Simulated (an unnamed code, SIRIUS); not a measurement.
LuAs: energy against volume and a worked fit

```cif
data_structure
_symmetry_space_group_name_H-M 'P 1'
_symmetry_Int_Tables_number 1
_cell_length_a 4.0138
_cell_length_b 4.0138
_cell_length_c 4.0138
_cell_angle_alpha 60.000
_cell_angle_beta 60.000
_cell_angle_gamma 60.000
_cell_volume 45.73
loop_
_atom_site_label
_atom_site_type_symbol
_atom_site_fract_x
_atom_site_fract_y
_atom_site_fract_z
_atom_site_occupancy
Lu1 Lu 0.50000 0.50000 0.50000 1
As1 As 0.00000 0.00000 0.00000 1
```

The cell is a database's computed one, not the measured one.

The cell was scaled at fixed shape and fractions and run with SIRIUS, all-electron FP-LAPW, apw+lo standard; PBEsol, k mesh 8 × 8 × 8 on the cell of 2 atoms, fermi-dirac occupations of 0.05 eV, no spin polarisation, no spin-orbit coupling. Energies are those that the program minimises, any entropy of the smearing included. For a metal such a mesh isn't converged to the digits shown.

```csv
V (Å³/atom),energy over the lowest row (meV/atom)
21.4908,4.21
21.9481,0.00
22.4053,1.00
22.8626,?
23.3198,17.36
23.7771,31.32
24.2343,48.73
```

Problem. Fit the third-order Birch-Murnaghan form, give V0, B0 and B′, and predict the energy left open.

Solution. With y = (V0/V)^(2/3), E = E0 + (9 V0 B0/16) [(y - 1)³ B′ + (y - 1)² (6 - 4y)]. Least squares through the rows shown give V0 = 22.0731 Å³/atom, E0 = -0.27 meV, B0 = 89.11 GPa (1 eV/Å³ = 160.218 GPa) and B′ = 4.88, with a largest miss of 0.08 meV, so B0 and B′ are loose. At V = 22.8626 the form with these constants gives 7.06 meV; the run gave 7.12 meV an atom. Other set-ups at this level, from all their volumes (Å³/atom, GPa): unnamed code, all-electron LAPW, scalar-relativistic: V0 22.084, B0 86.6.

Wall times with 2 atoms in the input: PBEsol equation of state in the unnamed code, 1.7 min on one thread of Arm Neoverse V1. The hosts were shared with other jobs. The unnamed code was a development build.
